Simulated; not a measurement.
# GaAs (Imm2): a series of runs

The runs below take GaAs through relaxation of cell and atoms, single point, with BLYP, PBE.

Everything below comes from runs of the program. Logs are shortened: lines on timing, memory, paths and dates and some standing lists are left out, and cuts for length are marked.

## Step 1: Starting point

Symmetry: Imm2, No. 44, orthorhombic system. Conventional cell: a = 4.956 Å, b = 5.263 Å, c = 2.970 Å, α = 90.00°, β = 90.00°, γ = 90.00°. Around As (site symmetry mm2) lie 4 Ga at 2.67 to 2.69 Å and 2 As at 2.97 Å. Around Ga (site symmetry mm2) lie 4 As at 2.67 to 2.69 Å and 2 Ga at 2.97 Å.

Measurements of this composition are mostly on another form, of space group No. 216.

## Step 2: Relaxation of cell and atoms, BLYP

File input.yaml:

```yaml
crystal:
  lattice:
    - [-2.47805, 2.631704, 1.484833]
    - [2.47805, -2.631704, 1.484833]
    - [2.47805, 2.631704, -1.484833]
  atoms:
    - { symbol: As, position: [0.952416, 0.952416, 0.0] }
    - { symbol: Ga, position: [0.602063, 0.102063, 0.5] }
hamiltonian:
  xc: blyp
  pseudopotentials: { kind: paw }
kpoints:
  mp_grid: { grid: [10, 10, 10] }
scf:
  occupations: { method: fermi_dirac, width: 0.05 }
output:
  forces: true
  stress: true
  eigenvalues: true
relax:
  f_tol: 0.01
  max_steps: 40
  cell: { stress_tol: 0.05 }
```

Potentials or basis: built-in PAW.

Launch:

```
> dft run input.yaml --threads 2 --pin off --max-ram 5632MiB --backend cpu --events-out ev --progress --plain --runs-dir out
```

Output:

```text
Warning: RAYON_NUM_THREADS=2 ignored (pool sized by the plan → 2); use --threads N
Engine: dft, x86_64-unknown-linux-gnu
Pseudopotentials: kind: paw
Pseudopotential: As, paw, valence charge 15, recommended cutoff 420 eV (normal), As.paw
Pseudopotential: Ga, paw, valence charge 13, recommended cutoff 420 eV (normal), Ga.paw
Functional definition: BLYP
  parameter beta = 0.0042
  parameter a = 0.04918
  parameter b = 0.132
  parameter c = 0.2533
  parameter d = 0.349
  exchange = b88_x(beta = beta)
  correlation = lyp_c(a = a, b = b, c = c, d = d)
Crystal: 2 atoms, lattice volume = 38.733 Å³
Basis set: ecut = 420 eV, 777 PW (Γ), exchange–correlation on 54×54×54 points (8 copies of the dense FFT grid, shifted against one another)
Bands: 18, of which v1, the nominal top of the filled ones, is band 14 counted from 1 (13 counted from 0)
Symmetry: 4 space group operations
Space group: Imm2 (ITA 44), of the structure as read, at distance tolerance 3.4e-5 Å
k-points: 171 of 1000 (time reversal used)
Non-local potential: As, projectors of the file, l = 0: 2, l = 1: 2, l = 2: 3, l = 3: 1
Non-local potential: Ga, projectors of the file, l = 0: 2, l = 1: 2, l = 2: 3, l = 3: 1
PAW form: soft (Blöchl's): semilocal exchange-correlation on the pseudo side does not see the compensation charge
PAW frozen core: As, regenerated for the run's functional, and the local potential with it (the file was generated under x = pbe(κ = 0.804, μ = 0.2195149727645171), c = pbe(β = 0.06672455060314922))
PAW frozen core: Ga, regenerated for the run's functional, and the local potential with it (the file was generated under x = pbe(κ = 0.804, μ = 0.2195149727645171), c = pbe(β = 0.06672455060314922))
PAW one-centre angular grid: As, 590 points (default); XC on 64 Gauss nodes
PAW one-centre angular grid: Ga, 590 points (default); XC on 64 Gauss nodes
Initial density: superposition of atomic densities (neutral atoms: chi_scale 0, normalization atom), corrected by the library's trained network
Initial wavefunctions: pseudopotential atomic-orbital guess
Functional: x = b88, c = lyp
SCF iter   1: F=—  HF=-8659.353687 eV  |F-HF|=—  |Δ(HF+E_count)|=         —  Δρ=9.11e-3  dr2=2.97e-2  ethr=1.77e-3  ⟨swp⟩=5.5  Hψ=14235  notcnv=0
preconditioner: auto → Kerker (q_TF=auto, 2.585 Å⁻¹)  [metal: Δε(μ)=0.008 eV  Ē_g=15.245 eV  σ=0.050 eV  W_gap=0.04  n_scr=16 (ndim 8)  ℏωp=25.3 eV  f_vac=0.000  D(μ)=1.12/eV (n_scr^D=4)]
SCF iter   2: F=—  HF=-8659.347689 eV  |F-HF|=—  |Δ(HF+E_count)|=   6.00e-3  Δρ=5.51e-3  dr2=1.18e-2  ethr=1.06e-4  ⟨swp⟩=1.1  Hψ=4467  notcnv=0
SCF iter   3: F=—  HF=-8659.345144 eV  |F-HF|=—  |Δ(HF+E_count)|=   2.54e-3  Δρ=1.35e-3  dr2=7.65e-4  ethr=4.22e-5  ⟨swp⟩=3.0  Hψ=6050  notcnv=0
SCF iter   4: F=—  HF=-8659.344709 eV  |F-HF|=—  |Δ(HF+E_count)|=   4.35e-4  Δρ=7.22e-4  dr2=1.86e-4  ethr=2.73e-6  ⟨swp⟩=2.0  Hψ=5462  notcnv=0
SCF iter   5: F=—  HF=-8659.344738 eV  |F-HF|=—  |Δ(HF+E_count)|=   2.93e-5  Δρ=2.62e-4  dr2=1.47e-5  ethr=6.65e-7  ⟨swp⟩=2.1  Hψ=5415  notcnv=0
SCF iter   6: F=—  HF=-8659.344720 eV  |F-HF|=—  |Δ(HF+E_count)|=   1.80e-5  Δρ=9.34e-5  dr2=2.95e-6  ethr=5.25e-8  ⟨swp⟩=2.0  Hψ=5443  notcnv=0
SCF iter   7: F=—  HF=-8659.344723 eV  |F-HF|=—  |Δ(HF+E_count)|=   2.29e-6  Δρ=3.45e-5  dr2=4.54e-7  ethr=1.05e-8  ⟨swp⟩=2.1  Hψ=4727  notcnv=0
SCF iter   8: F=-8659.344723 eV  HF=-8659.344723 eV  |F-HF|=3.10e-9  |Δ(HF+E_count)|=   2.85e-7  Δρ=5.56e-6  dr2=1.23e-8  ethr=3.57e-10  ⟨swp⟩=5.2  Hψ=13896  notcnv=0
SCF 1 converged in 8 iterations: F = -8659.344723 eV  dr2 = 1.23e-8
relax step   1: F+E_penalty+E_count = -8659.34472307 eV  Δ(F+E_penalty+E_count) = +0.000e0 eV  max|allowed force component| = 1.566e-2 eV/Å  Δτ_max = 0.0000 Å  P = +5.878 GPa  Ω = 38.733 Å³  (8 SCF iters, dr2 threshold 1.00e-7 eV, accepted)
Crystal: 2 atoms, lattice volume = 42.929 Å³
Basis set: ecut = 420 eV, 841 PW (Γ), exchange–correlation on 54×54×54 points (8 copies of the dense FFT grid, shifted against one another)
Initial density: handed on by an earlier stage of this run
Initial wavefunctions: those handed on with the density
iter 1 solved again at ethr=1.52e-5 eV; its pass at ethr=3.10e-3 eV (dr2=4.25e-3 eV) is discarded
SCF iter   1: F=—  HF=-8659.416074 eV  |F-HF|=—  |Δ(HF+E_count)|=         —  Δρ=3.36e-3  dr2=4.23e-3  ethr=1.52e-5  ⟨swp⟩=1.6  Hψ=21115  notcnv=0
preconditioner: auto → Kerker (q_TF=auto, 2.541 Å⁻¹)  [metal: Δε(μ)=0.022 eV  Ē_g=14.720 eV  σ=0.050 eV  W_gap=0.11  n_scr=16 (ndim 8)  ℏωp=24.0 eV  f_vac=0.000  D(μ)=1.37/eV (n_scr^D=14)]
SCF iter   2: F=—  HF=-8659.415862 eV  |F-HF|=—  |Δ(HF+E_count)|=   2.12e-4  Δρ=2.07e-3  dr2=1.80e-3  ethr=1.51e-5  ⟨swp⟩=1.0  Hψ=3078  notcnv=0
[... 105 lines left out ...]
SCF iter   6: F=—  HF=-8659.423201 eV  |F-HF|=—  |Δ(HF+E_count)|=   3.14e-8  Δρ=8.21e-6  dr2=3.11e-8  ethr=6.82e-10  ⟨swp⟩=2.0  Hψ=5469  notcnv=0
SCF iter   7: F=—  HF=-8659.423201 eV  |F-HF|=—  |Δ(HF+E_count)|=   4.54e-9  Δρ=3.74e-6  dr2=4.49e-9  ethr=1.11e-10  ⟨swp⟩=2.0  Hψ=5483  notcnv=0
SCF iter   8: F=—  HF=-8659.423201 eV  |F-HF|=—  |Δ(HF+E_count)|=   2.55e-9  Δρ=9.79e-7  dr2=3.48e-10  ethr=1.60e-11  ⟨swp⟩=2.0  Hψ=5485  notcnv=0
SCF iter   9: F=-8659.423201 eV  HF=-8659.423201 eV  |F-HF|=5.46e-12  |Δ(HF+E_count)|=  3.49e-10  Δρ=1.67e-7  dr2=1.04e-11  ethr=1.00e-12  ⟨swp⟩=5.0  Hψ=17147  notcnv=0
SCF 10 converged in 9 iterations: F = -8659.423201 eV  dr2 = 1.04e-11
relax step  10: F+E_penalty+E_count = -8659.42320094 eV  Δ(F+E_penalty+E_count) = -2.015e-4 eV  max|allowed force component| = 6.877e-4 eV/Å  Δτ_max = 0.0001 Å  P = +0.012 GPa  Ω = 42.813 Å³  energy of the carried Pulay correction = -8.358e-4 eV  (9 SCF iters, accepted)
Crystal: 2 atoms, lattice volume = 42.674 Å³
iter 1 solved again at ethr=6.52e-6 eV; its pass at ethr=3.10e-3 eV (dr2=1.83e-3 eV) is discarded
SCF iter   1: F=—  HF=-8659.423547 eV  |F-HF|=—  |Δ(HF+E_count)|=         —  Δρ=1.35e-3  dr2=1.74e-3  ethr=6.52e-6  ⟨swp⟩=2.0  Hψ=20183  notcnv=0
[... 22 lines left out ...]
SCF 12 converged in 9 iterations: F = -8659.423322 eV  dr2 = 1.78e-11
relax step  12: F+E_penalty+E_count = -8659.42332200 eV  Δ(F+E_penalty+E_count) = -1.211e-4 eV  max|allowed force component| = 9.955e-5 eV/Å  Δτ_max = 0.0026 Å  P = +0.004 GPa  Ω = 42.765 Å³  energy of the carried Pulay correction = -8.265e-4 eV  (9 SCF iters, accepted)
[... 12 lines left out ...]
relax step  13: F+E_penalty+E_count = -8659.42332844 eV  Δ(F+E_penalty+E_count) = -6.443e-6 eV  max|allowed force component| = 7.710e-6 eV/Å  Δτ_max = 0.0010 Å  P = +0.001 GPa  Ω = 42.753 Å³  energy of the carried Pulay correction = -8.241e-4 eV  (8 SCF iters, accepted)
Initial wavefunctions: pseudopotential atomic-orbital guess (no wavefunctions were taken with the density)
iter 1 solved again at ethr=1.10e-7 eV; its pass at ethr=3.10e-3 eV (dr2=3.08e-5 eV) is discarded
SCF iter   1: F=—  HF=-8659.417833 eV  |F-HF|=—  |Δ(HF+E_count)|=         —  Δρ=9.56e-4  dr2=9.26e-6  ethr=1.10e-7  ⟨swp⟩=2.8  Hψ=20792  notcnv=0
preconditioner: auto → Kerker (q_TF=auto, 2.542 Å⁻¹)  [metal: Δε(μ)=0.016 eV  Ē_g=14.732 eV  σ=0.050 eV  W_gap=0.08  n_scr=16 (ndim 8)  ℏωp=24.1 eV  f_vac=0.000  D(μ)=1.35/eV (n_scr^D=16)]
SCF iter   2: F=—  HF=-8659.422683 eV  |F-HF|=—  |Δ(HF+E_count)|=   4.85e-3  Δρ=4.86e-4  dr2=2.55e-6  ethr=3.31e-8  ⟨swp⟩=2.1  Hψ=3979  notcnv=0
SCF iter   3: F=—  HF=-8659.424353 eV  |F-HF|=—  |Δ(HF+E_count)|=   1.67e-3  Δρ=4.39e-5  dr2=2.90e-8  ethr=9.10e-9  ⟨swp⟩=2.0  Hψ=3772  notcnv=0
SCF iter   4: F=—  HF=-8659.424366 eV  |F-HF|=—  |Δ(HF+E_count)|=   1.32e-5  Δρ=5.05e-6  dr2=7.61e-9  ethr=1.04e-10  ⟨swp⟩=2.0  Hψ=5484  notcnv=0
SCF iter   5: F=—  HF=-8659.424366 eV  |F-HF|=—  |Δ(HF+E_count)|=   5.53e-9  Δρ=2.30e-6  dr2=1.22e-9  ethr=2.72e-11  ⟨swp⟩=2.0  Hψ=4624  notcnv=0
SCF iter   6: F=—  HF=-8659.424366 eV  |F-HF|=—  |Δ(HF+E_count)|=   1.25e-8  Δρ=6.85e-7  dr2=2.54e-10  ethr=4.37e-12  ⟨swp⟩=2.0  Hψ=5481  notcnv=0
SCF iter   7: F=—  HF=-8659.424366 eV  |F-HF|=—  |Δ(HF+E_count)|=  2.58e-10  Δρ=3.32e-7  dr2=2.37e-11  ethr=1.00e-12  ⟨swp⟩=3.0  Hψ=5504  notcnv=0
SCF iter   8: F=-8659.424366 eV  HF=-8659.424366 eV  |F-HF|=0.00e0  |Δ(HF+E_count)|=  3.33e-10  Δρ=7.81e-8  dr2=2.41e-12  ethr=1.00e-12  ⟨swp⟩=5.0  Hψ=11906  notcnv=0
SCF 14 converged in 8 iterations: F = -8659.424366 eV  dr2 = 2.41e-12
relax step  14: F+E_penalty+E_count = -8659.42436629 eV  Δ(F+E_penalty+E_count) = -1.038e-3 eV  max|allowed force component| = 5.678e-5 eV/Å  Δτ_max = 0.0000 Å  P = +0.022 GPa  Ω = 42.753 Å³  stress off target by 4.51e-2 GPa  SCF on the basis re-selected at this cell (its energy is not comparable with the rows above)  (8 SCF iters)
basis re-selected at this cell: Δ(F+E_penalty+E_count) = -1.038e-3 eV, ΔP = +0.021 GPa vs the last step (what re-selecting the basis moved, of the pressure what is left beyond the Pulay correction that the steps carried, after the strain that the cell walked since its last selection, with what the two solves' SCF thresholds leave and, on support functions, any second-order correction that the steps lacked; it is no measure of the basis error at this ecutwfc). This SCF's stress stands 4.51e-2 GPa from its target on what of the cell is left free (relax.cell.stress_tol is 5.00e-2 GPa) and its largest allowed force component is 5.68e-5 eV/Å (relax.f_tol is 1.00e-2 eV/Å): within both
SCF converged after 8 iterations
Free energy (F): -8659.424366 eV
Harris-Foulkes:  -8659.424366 eV  (|F-HF|=0.00e0)
Internal energy: -8659.414010 eV  (E = F + TS)
E sigma→0 (E₀):  -8659.419188 eV
Entropy (-TS):   -0.010356 eV (-5.178 meV/atom)
Fermi energy:    9.468322 eV
--- Per-component energies (eV) ---
  E_band       = -279.116117
  E_kinetic    = 217.128162
  E_local      = -3502.614720  (includes V_loc(G=0)·N_el)
  E_nonlocal   = -255.341714
  E_hartree    = 1783.340276
  E_xc         = -145.634918
  E_vxc        = -132.881251  (∫ρ·V_xc dr)
  E_paw        = -3843.825626  (= ΣΔE_a)
  E_vpaw       = -172.086973  (= ΣTr[D̂ρ^β])
  E_aug_tail   = -0.000115  (compensation charges beyond the density's cutoff)
  E_ewald      = -2912.677112
  E_core_change = 0.211756  (= ΣΔE_core)
  E_smearing   = -0.010356  (= −TS)
  E_closure    = 0.000000  (closes the sum)
  Σ components = -8659.424366   (vs F -8659.424366, Δ=0.00e0)
--- Forces (eV/Å), atoms counted from 1 ---
  atom   1  As     0.00000000    -0.00000000     0.00005679
  atom   2  Ga     0.00000000     0.00000000    -0.00005676
  max |Σ_I F_I| component: 3.32e-8 eV/Å
--- Stress (GPa, compression-positive) ---
        0.045079       0.000000      -0.000000
        0.000000       0.001285      -0.000000
       -0.000000      -0.000000       0.019356
  P = ⅓ Tr σ = 0.0219 GPa (0.219 kbar)
--- Band table (eV; the first three rows and the last of 171) ---
  k-point 0: bands = ["-26.1192", "-26.0878", "-26.0876", "-26.0510", "-26.0474", "-5.4888", "-5.3558", "-5.3557", "-5.3365", "-5.3353", "-3.1410", "6.0269", "7.6764", "7.6952", "13.2555", "14.1400", "16.9665", "17.0137"]
  k-point 1: bands = ["-26.1192", "-26.0878", "-26.0876", "-26.0511", "-26.0473", "-5.4875", "-5.3581", "-5.3541", "-5.3366", "-5.3346", "-3.0612", "5.2453", "7.7822", "8.3326", "13.1794", "14.5174", "16.2349", "16.6250"]
  k-point 2: bands = ["-26.1192", "-26.0878", "-26.0875", "-26.0512", "-26.0470", "-5.4842", "-5.3637", "-5.3500", "-5.3378", "-5.3319", "-2.8304", "3.9936", "8.0627", "9.2554", "12.9587", "14.9827", "15.0908", "16.4042"]
  k-point 170: bands = ["-26.1192", "-26.0873", "-26.0871", "-26.0521", "-26.0451", "-5.4800", "-5.4747", "-5.3282", "-5.3269", "-5.3148", "-0.9999", "3.7791", "4.7759", "4.7916", "12.3199", "15.2305", "19.3158", "19.3315"]
--- Relaxed structure (13 steps of the walk, 9 accepted, 1 SCFs on fresh bases) ---
  F+E_penalty+E_count = -8659.42436629 eV   max|allowed force component| = 5.678e-5 eV/Å   (the final SCF, on the basis selected at the relaxed cell)
  cell:  # Å, volume = 42.7527 Å³
    - [-2.634733973902177, 2.645301215685466, 1.5335277287537359]
    - [2.634733973902177, -2.645301215685466, 1.5335277287537359]
    - [2.634733973902177, 2.645301215685466, -1.5335277287537359]
  atoms:
    - { symbol: As, position: [0.9055431123222443, 0.9055431123222443, -3.9694431158120885e-19] }
    - { symbol: Ga, position: [0.6489358876777557, 0.1489358876777557, 0.49999999999999994] }
```

Run time: 50 s. Hardware: 2 threads of Intel Xeon 6975P-C (Granite Rapids), shared host; peak memory 0.51 GiB.

What came out:

```
Free energy                            : -8659.4244 eV
Relaxed volume                         : 21.38 Å³/atom
Relaxed cell                           : a = 4.036 Å, b = 4.036 Å, c = 4.036 Å, α = 98.50°, β = 98.10°, γ = 135.34°
Space group after relaxing (to 0.05 Å) : I-4m2 (No. 119)
Energy gained by relaxing              : 39.8 meV/atom
Ionic steps                            : 10
Pressure after relaxing                : 0.0 GPa
Band gap on the k mesh                 : none (metal or under the smearing width)
```

The path:
```tsv
step	energy change (eV)	largest force (eV/Å)	volume (Å³)
1	0.0000	0.0157	38.73
2	-0.0714	0.0434	42.93
3	-0.0729	0.0458	42.99
4	-0.0747	0.0437	43.01
5	-0.0782	0.0024	42.88
6	-0.0783	0.0017	42.86
7	-0.0785	0.0007	42.81
8	-0.0786	0.0001	42.76
9	-0.0786	0.0000	42.75
10	-0.0796	0.0001	42.75
```

Final structure:
```cif
data_structure
_symmetry_space_group_name_H-M 'P 1'
_symmetry_Int_Tables_number 1
_cell_length_a 4.0362
_cell_length_b 4.0362
_cell_length_c 4.0362
_cell_angle_alpha 98.498
_cell_angle_beta 98.102
_cell_angle_gamma 135.340
_cell_volume 42.75
loop_
_atom_site_label
_atom_site_type_symbol
_atom_site_fract_x
_atom_site_fract_y
_atom_site_fract_z
_atom_site_occupancy
As1 As 0.90554 0.90554 0.00000 1
Ga1 Ga 0.64894 0.14894 0.50000 1
```

Levels at points of the mesh, in eV from the Fermi level:
| k point | band 11 | band 12 | band 13 | band 14 | band 15 | band 16 | band 17 | band 18 |
| --- | --- | --- | --- | --- | --- | --- | --- | --- |
| (0.00, 0.00, 0.00) | -12.61 | -3.44 | -1.79 | -1.77 | 3.79 | 4.67 | 7.50 | 7.55 |
| (0.00, 0.00, -0.50) | -11.41 | -7.88 | -0.24 | 2.25 | 2.47 | 2.48 | 3.94 | 7.92 |
| (0.00, -0.50, 0.00) | -9.67 | -5.31 | -2.28 | -1.49 | -1.07 | 3.37 | 3.47 | 5.63 |
| (0.00, -0.50, -0.50) | -9.68 | -5.35 | -2.22 | -1.45 | -1.00 | 3.28 | 3.41 | 5.51 |
| (-0.50, -0.50, -0.50) | -10.47 | -5.69 | -4.69 | -4.68 | 2.85 | 5.76 | 9.85 | 9.86 |

Caveat: the plane-wave basis is chosen anew once the cell has moved, so the energies of steps on either side of that aren't comparable; the PAW data sets come from PBE, with cores solved anew for the run's functional, which leaves a small shift of forces and pressure.

## Step 3: Single point, PBE

Edit input.yaml of step 2 so:

```diff
@@ -9,3 +9,3 @@
 hamiltonian:
-  xc: blyp
+  xc: pbe
   pseudopotentials: { kind: paw }
@@ -14,3 +14,3 @@
 scf:
-  occupations: { method: fermi_dirac, width: 0.05 }
+  occupations: { method: gaussian, width: 0.012 }
 output:
@@ -19,5 +19 @@
   eigenvalues: true
-relax:
-  f_tol: 0.01
-  max_steps: 40
-  cell: { stress_tol: 0.05 }
```

Potentials or basis: built-in PAW.

Launch:

```
> dft run input.yaml --threads 2 --pin off --max-ram 5632MiB --backend cpu --events-out ev --progress --plain --runs-dir out
```

Run time: 2.9 s. Hardware: 2 threads of Intel Xeon 6975P-C (Granite Rapids), shared host; peak memory 0.48 GiB.

It converged, with:

```yaml
Free_energy: -8639.1313 eV
Pressure: -0.1 GPa
Largest_force: 0.006 eV/Å
Band_gap_on_the_k_mesh: none (metal or under the smearing width)
```

Forces on the atoms (eV/Å):
```
As   0.000  0.000 -0.006
Ga   0.000  0.000  0.006
```

Stress tensor (GPa, compression positive):
```
 0.45  0.00  0.00
 0.00 -0.81  0.00
 0.00  0.00  0.13
```

Levels at points of the mesh, in eV from the Fermi level:
```tsv
k point	band 11	band 12	band 13	band 14	band 15	band 16	band 17	band 18
(0.00, 0.00, 0.00)	-13.41	-3.03	-2.28	-1.93	3.99	4.29	7.63	8.61
(0.00, 0.00, -0.50)	-11.94	-8.62	-0.36	2.01	2.78	2.97	4.10	8.16
(0.00, -0.50, 0.00)	-9.71	-5.73	-2.69	-2.05	-1.89	3.33	4.29	7.00
(0.00, -0.50, -0.50)	-9.84	-6.20	-1.95	-1.33	-0.83	2.15	3.43	4.92
(-0.50, -0.50, -0.50)	-10.68	-5.89	-5.65	-5.38	2.84	6.22	10.73	11.11
```

## Step 4: Single point, PBE

Edit input.yaml of step 3 so:

```diff
@@ -14,3 +14,3 @@
 scf:
-  occupations: { method: gaussian, width: 0.012 }
+  occupations: { method: gaussian, width: 0.013 }
 output:
@@ -19 +19,5 @@
   eigenvalues: true
+  write_density: true
+  write_potential: true
+  elf: true
+  volumetric_format: npy
```

Launch:

```
> dft run input.yaml --threads 2 --pin off --max-ram 5632MiB --backend cpu --events-out ev --progress --plain --runs-dir out
```

It took 4.1 s on 2 threads of Intel Xeon 6975P-C (Granite Rapids), shared host; peak memory 0.48 GiB.

Results (log left out):

- Free energy: -8639.1313 eV
- Pressure: -0.1 GPa
- Largest force: 0.006 eV/Å
- Band gap on the k mesh: none (metal or under the smearing width)

Forces in eV/Å, atoms in the order of the input:
```
As   0.000  0.000 -0.006
Ga   0.000  0.000  0.006
```

Stress tensor (GPa, compression positive):
```
 0.45  0.00  0.00
 0.00 -0.81  0.00
 0.00  0.00  0.13
```

Levels at points of the mesh, in eV from the Fermi level:
| k point | band 10 | band 11 | band 12 | band 13 | band 14 | band 15 | band 16 | band 17 | band 18 |
| --- | --- | --- | --- | --- | --- | --- | --- | --- | --- |
| (0.00, 0.00, 0.00) | -14.84 | -13.41 | -3.03 | -2.28 | -1.93 | 3.99 | 4.29 | 7.63 | 8.61 |
| (0.00, 0.00, -0.50) | -14.84 | -11.94 | -8.62 | -0.36 | 2.01 | 2.78 | 2.97 | 4.10 | 8.16 |
| (0.00, -0.50, 0.00) | -14.81 | -9.70 | -5.73 | -2.69 | -2.05 | -1.89 | 3.33 | 4.29 | 7.00 |
| (0.00, -0.50, -0.50) | -14.82 | -9.84 | -6.20 | -1.95 | -1.33 | -0.83 | 2.15 | 3.43 | 4.92 |
| (-0.50, -0.50, -0.50) | -14.83 | -10.68 | -5.89 | -5.65 | -5.38 | 2.84 | 6.22 | 10.73 | 11.11 |

## Step 5: Single point, PBE

Edit input.yaml of step 4 so:

```diff
@@ -14,3 +14,3 @@
 scf:
-  occupations: { method: gaussian, width: 0.013 }
+  occupations: { method: gaussian, width: 0.014 }
 output:
```

Launch:

```
> dft run input.yaml --threads 2 --pin off --max-ram 5632MiB --backend cpu --events-out ev --progress --plain --runs-dir out
```

Run time: 4.2 s. Hardware: 2 threads of Intel Xeon 6975P-C (Granite Rapids), shared host; peak memory 0.49 GiB.

It converged, with:

```
Free energy            : -8639.1313 eV
Pressure               : -0.1 GPa
Largest force          : 0.006 eV/Å
Band gap on the k mesh : none (metal or under the smearing width)
```

Forces on the atoms (eV/Å):
```
As   0.000  0.000 -0.006
Ga   0.000  0.000  0.006
```

Stress tensor (GPa, compression positive):
```
 0.45  0.00  0.00
 0.00 -0.81  0.00
 0.00  0.00  0.12
```

Levels at points of the mesh, in eV from the Fermi level:
```csv
k point,band 12,band 13,band 14,band 15,band 16,band 17
"(0.00, 0.00, 0.00)",-3.02,-2.28,-1.93,3.99,4.29,7.63
"(0.00, 0.00, -0.50)",-8.62,-0.36,2.01,2.78,2.97,4.10
"(0.00, -0.50, 0.00)",-5.73,-2.69,-2.05,-1.89,3.33,4.29
"(0.00, -0.50, -0.50)",-6.20,-1.95,-1.33,-0.83,2.15,3.43
"(-0.50, -0.50, -0.50)",-5.89,-5.65,-5.38,2.84,6.22,10.73
```

## Step 6: Overview

| task | level | cell | smearing | gap on the mesh (eV) | pressure (GPa) | largest force (eV/Å) |
| --- | --- | --- | --- | --- | --- | --- |
| relaxation of cell and atoms | BLYP | relaxed | fermi-dirac 0.05 eV | none | 0.0 | - |
| single point | PBE | as given | gaussian 0.012 eV | none | -0.1 | 0.01 |
| single point | PBE | as given | gaussian 0.013 eV | none | -0.1 | 0.01 |
| single point | PBE | as given | gaussian 0.014 eV | none | -0.1 | 0.01 |

Alike in all rows: potentials or basis built-in PAW; no spin polarisation; k mesh 10 × 10 × 10; cutoff (eV) 420.

Every run on the cell as given and a fine mesh finds a metal.

Caveats: the plane-wave basis is chosen anew once the cell has moved, so the energies of steps on either side of that aren't comparable (some runs); the PAW data sets come from PBE, with cores solved anew for the run's functional, which leaves a small shift of forces and pressure (some runs).

Absolute energies hang on the potentials; compare differences alone.
